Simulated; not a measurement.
**Structures of BiRh: which is lowest?**

Plane-wave DFT with scalar-relativistic PAW potentials, cutoff 500 eV, Γ-centred meshes chosen by cell and gap, Gaussian smearing with energies taken to zero width. Every cell was relaxed (cell and atoms) in a run of its own, within the symmetry of its start. Functional: r2SCAN.

Relaxed structures (starts from databases or built by putting these elements on another compound's sites):
A. P6/mmm, 6 atoms in the computed cell, a = 5.763 Å, c = 4.502 Å; sites (symmetry × multiplicity) Rh mmm × 3, Bi -6m2 × 2 + 6/mmm × 1; start: built
B. P6_3/mmc, 4 atoms in the computed cell, a = 4.130 Å, c = 5.691 Å; sites (symmetry × multiplicity) Bi -6m2 × 2, Rh -3m. × 2; start: database

Problem. Rank them by energy. Could pressure change the order?

Solution.
| structure | group | E − E(lowest) (meV/atom) | V (Å³/atom) | gap on mesh (eV) |
| --- | --- | --- | --- | --- |
| B | P6_3/mmc | 0.0 | 21.02 | 0.00 |
| A | P6/mmm | 183 | 21.58 | 0.00 |

B is lowest, 183 meV/atom under A. The lowest is also the densest of these, so pressure wouldn't bring one of the others in at first order. Other structures may lie lower than all of these, and vibrations aren't counted.

Spin-orbit coupling is left out, which matters for the bands of heavy elements. For Tl, Pb and Bi spin-orbit coupling shifts energies too.

Cost: of two timed runs behind this (r2SCAN cell relaxation; inputs of 4 to 6 atoms), the shorter needed 60 s of wall time and the longer 4.1 min, on one thread of AMD EPYC 9R45 (Zen 5) or Arm Neoverse V1. Launch command: `dft run input.yaml --threads 1 --pin off --max-ram 2560MiB --backend cpu --events-out ev --progress --plain --runs-dir out`. The hosts were shared, and the program was a development build.
